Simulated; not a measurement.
Nb$_{2}$O$_{5}$ under strain

All numbers below come from DFT PBEsol, scalar-relativistic, plane waves, PAW. (420 eV cutoff, 8×8×8 k-mesh, Gaussian smearing of 0.02 eV, no spin polarisation)

Reference structure (relaxed):

```xyz
7
Lattice="6.4341 -1.9102 0.0102 6.4341 1.9102 0.0102 -0.0519 0.0000 3.9580" Properties=species:S:1:pos:R:3 pbc="T T T"
Nb   10.9328    0.0000    3.7285
Nb    1.8835    0.0000    0.2499
O    10.9274    0.0000    1.9439
O     1.8889    0.0000    2.0345
O     0.0000    0.0000    0.0000
O     8.8125    0.0000    0.0288
O     4.0038    0.0000    3.9495
```

Deformation: c alone is stretched, the rest of the cell is held and the atoms relax, all within the symmetry that the strain leaves. Energies are extrapolated to zero smearing. Gaps are Kohn–Sham gaps over the whole zone.

```tsv
strain (%)	ΔE (meV/atom)	a (Å)	b (Å)	c (Å)	gap (eV)
-3.0	11.9	6.712	6.712	3.840	1.89
-1.5	2.7	6.712	6.712	3.899	2.04
+0.0	0.0	6.712	6.712	3.958	2.17
+1.5	2.2	6.712	6.712	4.018	2.30
+3.0	7.8	6.712	6.712	4.077	2.42
```

Q: What stiffness (1/V) d²E/dε² at zero strain does a cubic fit over all points give?

A: A cubic fit gives (1/V) d²E/dε² = 253 GPa at zero strain (the elastic constant along c at held a and b).

Q: How fast does the gap move with strain on either side?

A: 91 meV per percent on the compressed side and 85 meV per percent on the stretched side; it is indirect at -1.5 %, indirect at zero and indirect at +1.5 %.

Time and hardware: 10 of the runs behind this (inputs of 7 atoms) needed 12 to 86 s of wall time each (median 23 s), on 2 threads of Arm Neoverse V2. Among them: PBEsol single point, 12 s; PBEsol relaxation (4 runs), 67 to 86 s each. The times give a sense of scale, and aren't a controlled comparison. The hosts were shared, and the program was a development build.
